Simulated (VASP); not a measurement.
Crystal: Sr3SnO.

```
CELL_PARAMETERS angstrom
5.12000 0.00000 0.00000
0.00000 5.12000 0.00000
0.00000 0.00000 5.12000
ATOMIC_POSITIONS crystal
Sn 0.00000 0.00000 0.00000
Sr 0.50000 0.50000 0.00000
Sr 0.50000 0.00000 0.50000
Sr 0.00000 0.50000 0.50000
O 0.50000 0.50000 0.50000
```

* Program: VASP 6.6.1
* Task: relaxation of cell and atoms
* Functional: PBE
* Potentials or basis: VASP PAW PBE potentials, release 54 (Sn_d, Sr_sv, O)
* Cutoff: 600 eV
* k mesh: 5 × 5 × 5
* Occupations: fermi-dirac, width 0.05 eV
* Spin: no spin polarisation

At the start: pressure 1.6 GPa; volume 26.84 Å³/atom.

Q: How do energy, volume and symmetry change on relaxing?

A: Over 3 steps the energy falls by 4.6 meV/atom and the volume is 27.78 Å³/atom (+3.5 %); space group Pm-3m (No. 221, to 0.05 Å).

Step by step:
```csv
step,energy change (eV),largest force (eV/Å),pressure (GPa),volume (Å³)
1,0.0000,0.0000,1.63,134.22
2,-0.0227,0.0000,-0.21,139.60
3,-0.0232,0.0000,0.00,138.91
```

Final structure:
```
Sn Sr O
1.0
     5.17895    0.00000    0.00000
     0.00000    5.17895    0.00000
     0.00000    0.00000    5.17895
Sn Sr O
1 3 1
Cartesian
  0.0000 0.0000 0.0000
  2.5895 2.5895 0.0000
  2.5895 0.0000 2.5895
  0.0000 2.5895 2.5895
  2.5895 2.5895 2.5895
```

The PBE cell relaxation behind this (5 atoms in its input) took 90 s of wall time on one MPI rank of Intel Xeon Platinum 8488C (Sapphire Rapids). Launch command: `mpirun -np 1 vasp_std > vasp.out`. The host was shared, so the time is rough.
